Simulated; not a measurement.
**HfN across functionals**

```
CELL_PARAMETERS angstrom
0.00000 2.25900 2.25900
2.25900 0.00000 2.25900
2.25900 2.25900 0.00000
ATOMIC_POSITIONS crystal
Hf 0.00000 0.00000 0.00000
N 0.50000 0.50000 0.50000
```

Atoms are numbered in the order listed.

The cell comes from COD entry 1539063, which wasn't checked; take it as a given geometry.

Spin polarisation is left out, and whether a magnetic state lies lower isn't shown here.

No spin–orbit coupling, which matters for the heavy atoms here.

One fixed cell is solved with several functionals by LAPW (all electrons), scalar-relativistically. A positive pressure means that the functional wants a larger cell.

Settings: a Γ-centred 10×10×10 k mesh, Fermi–Dirac smearing of 0.03 eV, basis error target 1 meV/atom, no spin polarisation.

**Question.** Order the settings by the pressure that they give at this fixed cell, lowest first.
A. PBE
B. PBEsol
C. LDA
D. r²SCAN

**Answer.** C (-9.26 GPa), B (-2.97 GPa), D (1.44 GPa), A (5.50 GPa).

| setting | P (GPa) | lowest level at Γ above −25 eV, from the valence-band top or, without a gap, the Fermi level (eV) |
| --- | --- | --- |
| PBE | 5.50 | -17.57 |
| LDA | -9.26 | -17.31 |
| PBEsol | -2.97 | -17.49 |
| r²SCAN | 1.44 | -18.74 |

Run times: 4 timed runs behind this (inputs of 2 atoms) took 14 to 20 s of wall time each, on one thread of Arm Neoverse V1 (where recorded). Launch command of the longest: `dft run input.yaml --threads 1 --pin off --max-ram 2048MiB --backend cpu --events-out ev --progress --plain --runs-dir out`. Some hosts were shared, and the program was a development build.
